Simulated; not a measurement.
A plane-wave DFT run (scalar-relativistic PAW potentials unless the input names others): input and command.

```yaml
crystal:
  lattice:
    - [5.186797, 0.0, 0.0]
    - [0.0, 8.464716, 0.0]
    - [-2.551056, 0.0, 4.561638]
  atoms:
    - { symbol: Si, position: [0.6176269992, 0.9393905878, 0.3404499049] }
    - { symbol: Si, position: [0.3823730008, 0.4393905878, 0.6595500951] }
    - { symbol: Si, position: [0.2861182337, 0.0630731197, 0.6784288539] }
    - { symbol: Si, position: [0.7138817663, 0.5630731197, 0.3215711461] }
    - { symbol: O, position: [0.9347038797, 0.0287364208, 0.4774094791] }
    - { symbol: O, position: [0.0652961203, 0.5287364208, 0.5225905209] }
    - { symbol: O, position: [0.3970732663, 0.0063488493, 0.0133712633] }
    - { symbol: O, position: [0.5301430661, 0.468681949, 0.4516374538] }
    - { symbol: O, position: [0.3383007315, 0.2512700734, 0.6757883503] }
    - { symbol: O, position: [0.6029267337, 0.5063488493, 0.9866287367] }
    - { symbol: O, position: [0.4698569339, 0.968681949, 0.5483625462] }
    - { symbol: O, position: [0.6616992685, 0.7512700734, 0.3242116497] }
basis:
  ecutwfc: 420
kpoints:
  mp_grid: { grid: [6, 4, 6] }
hamiltonian:
  xc: pbe
scf:
  occupations: { method: fixed }
  max_iter: 80
output:
  forces: true
  eigenvalues: true
  stress: true
```

```bash
dft run input.yaml --threads 2 --pin off --max-ram 5120MiB --backend cpu --events-out ev --progress --plain --runs-dir out
```

Abridged log:
```
Basis set: ecut = 420 eV, 3945 PW (Γ), exchange–correlation on 72×120×72 points (8 copies of the dense FFT grid, shifted against one another)
Bands: 44, of which v1, the nominal top of the filled ones, is band 32 counted from 1 (31 counted from 0)
Symmetry: 2 space group operations
k-points: 60 of 144 (time reversal used)
SCF iter   1: F=—  HF=-7096.310325 eV  |F-HF|=—  |Δ(HF+E_count)|=         —  Δρ=1.35e-3  dr2=2.46e-3  ethr=1.77e-3  ⟨swp⟩=4.6  Hψ=11242  notcnv=0  defer=582
SCF iter   2: F=—  HF=-7096.312168 eV  |F-HF|=—  |Δ(HF+E_count)|=   1.84e-3  Δρ=4.64e-4  dr2=1.74e-4  ethr=3.85e-6  ⟨swp⟩=2.8  Hψ=4757  notcnv=0  defer=600
SCF iter   3: F=—  HF=-7096.312684 eV  |F-HF|=—  |Δ(HF+E_count)|=   5.16e-4  Δρ=2.25e-4  dr2=5.36e-5  ethr=2.73e-7  ⟨swp⟩=2.0  Hψ=3843  notcnv=0  defer=420
automatic band count: iteration 3 solves 41 bands in place of 44: the levels show a gap, and the empty bands left out lie too high to hold charge; the band table lists the bands solved (type scf.n_extra_bands for more)
SCF iter   4: F=—  HF=-7096.312852 eV  |F-HF|=—  |Δ(HF+E_count)|=   1.68e-4  Δρ=2.89e-5  dr2=1.41e-6  ethr=8.37e-8  ⟨swp⟩=2.0  Hψ=4327  notcnv=0  defer=420
SCF iter   5: F=—  HF=-7096.312854 eV  |F-HF|=—  |Δ(HF+E_count)|=   1.78e-6  Δρ=1.58e-5  dr2=4.30e-7  ethr=2.21e-9  ⟨swp⟩=2.0  Hψ=3899  notcnv=0  defer=420
SCF iter   6: F=—  HF=-7096.312854 eV  |F-HF|=—  |Δ(HF+E_count)|=   8.88e-8  Δρ=8.26e-6  dr2=1.10e-7  ethr=6.72e-10  ⟨swp⟩=2.0  Hψ=3933  notcnv=0  defer=420
SCF iter   7: F=-7096.312854 eV  HF=-7096.312854 eV  |F-HF|=2.35e-9  |Δ(HF+E_count)|=   2.33e-8  Δρ=1.53e-6  dr2=4.57e-9  ethr=1.56e-10  ⟨swp⟩=13.9  Hψ=13473  notcnv=0
SCF 1 converged in 7 iterations: F = -7096.312854 eV  dr2 = 4.57e-9
SCF converged after 7 iterations
Free energy (F): -7096.312854 eV
Harris-Foulkes:  -7096.312854 eV  (|F-HF|=2.35e-9)
Internal energy: -7096.312854 eV  (E = F + TS)
E sigma→0 (E₀):  -7096.312854 eV
Fermi energy:    0.240346 eV
--- Forces (eV/Å), atoms counted from 1 ---
  atom   1  Si    -0.00048811     0.00041690    -0.00024113
  atom   2  Si     0.00048811     0.00041690     0.00024113
  atom   3  Si     0.00016184    -0.00021987    -0.00008941
  atom   4  Si    -0.00016184    -0.00021987     0.00008941
  atom   5  O      0.00008777     0.00027496    -0.00047209
  atom   6  O     -0.00008777     0.00027496     0.00047209
  atom   7  O     -0.00011289    -0.00037224    -0.00014656
  atom   8  O     -0.00036580     0.00015273     0.00035635
  atom   9  O     -0.00036859    -0.00022973     0.00009443
  atom  10  O      0.00011289    -0.00037224     0.00014656
  atom  11  O      0.00036580     0.00015273    -0.00035635
  atom  12  O      0.00036859    -0.00022973    -0.00009443
--- Stress (GPa, compression-positive) ---
       -1.416203       0.000000      -0.214461
        0.000000      -0.390896       0.000000
       -0.214461       0.000000      -1.895765
  P = ⅓ Tr σ = -1.2343 GPa (-12.343 kbar)
```

One setting here is unusual or wrong in general: fixed occupations typed without regard to the gap (scf.occupations: {"method": "gaussian", "width": 0.02} → {"method": "fixed"}). For this cell it did little harm to the result: the run converged in 7 SCF iterations with an energy at zero smearing within 0.01 meV/atom of the reference's, pressure -1.23 GPa, largest force 0.001 eV/Å, gap on the mesh 5.42 eV. A reference run on usual settings, whose relaxation ended at this geometry, converged, and the end of its own relaxation has pressure -1.23 GPa, largest force 0.001 eV/Å, gap on the mesh 5.42 eV (its cell was held, or driven to that pressure on purpose).

It took 15 s on 2 threads of Intel(R) Xeon(R) CPU @ 2.60GHz (Ice Lake) (shared host), peak memory 0.66 GiB.